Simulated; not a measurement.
Property card for FeSe

Computed with DFT PBE+D3(BJ), scalar-relativistic, plane waves, PAW.

Cutoff 420 eV; k points 12×12×8 on the computed 4-atom cell (Γ-centred); Gaussian smearing, width 0.10 eV; no spin polarisation.

The structure is relaxed at this level of theory with its symmetry kept.

```cif
data_structure
_symmetry_space_group_name_H-M 'P4/nmm:1'
_symmetry_Int_Tables_number 129
_cell_length_a 3.6315
_cell_length_b 3.6315
_cell_length_c 5.3543
_cell_angle_alpha 90.000
_cell_angle_beta 90.000
_cell_angle_gamma 90.000
_cell_volume 70.61
loop_
_atom_site_label
_atom_site_type_symbol
_atom_site_symmetry_multiplicity
_atom_site_Wyckoff_symbol
_atom_site_fract_x
_atom_site_fract_y
_atom_site_fract_z
_atom_site_occupancy
Fe1 Fe 2 a 0.00000 0.00000 0.00000 1
Se1 Se 2 c 0.00000 0.50000 0.26078 1
```

| Item | Value |
| --- | --- |
| Space group | P4/nmm (No. 129) |
| Volume per atom | 17.65 Å³ |
| Kohn–Sham band gap | none (metal) |
| Density of states at the Fermi level | 3.01 states/eV per cell |
| Löwdin character within 0.5 eV of the Fermi level | Fe 3d 87 %, Se 4p 10 % |
| Bader charges (e) | Fe (2 in the cell) 0.39, Se (2 in the cell) -0.39 |

Spin polarisation was left out, and a magnetic state may lie lower.

A ferromagnetic start lost its moments in a first run, so spin was left out; other magnetic orders weren't tried.

Cost: 1 run of about 1.9 core-minutes, on Arm Neoverse V1 (shared hosts).